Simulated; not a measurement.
Crystal: TiMo.

```
CELL_PARAMETERS angstrom
1.59357 -2.36042 0.00000
1.59357 2.36042 0.00000
0.00000 0.00000 4.25072
ATOMIC_POSITIONS crystal
Mo 0.00000 0.00000 0.00000
Ti 0.50000 0.50000 0.50000
```

The cell comes from a database or a generator and needn't be the stable form of this composition.

Base run:

| Quantity | Value |
| --- | --- |
| Program | unnamed code |
| Functional | LDA |
| Potentials or basis | all-electron LAPW, scalar-relativistic |
| Cutoff | 262 eV (chosen from the basis error) |
| Basis error allowed | 0.001 eV/atom |
| k mesh | 10 × 10 × 6 |
| Occupations | fermi-dirac, width 0.05 eV |
| Spin | no spin polarisation |

Its results: pressure -11.4 GPa.

Problem. The run is repeated on the same cell with these changes: functional from LDA to PBE. What comes out?

Solution. Pressure -0.3 GPa.

PBE binds less tightly than LDA, so the same cell stands under more pressure.

Wall time of the runs with 2 atoms in the input: LDA band structure, 22 s; PBE band structure, 23 s. They ran on one thread of Intel Xeon Platinum 8488C (Sapphire Rapids). This isn't a like-for-like benchmark. The hosts were shared, so the times are rough. The program was a development build.
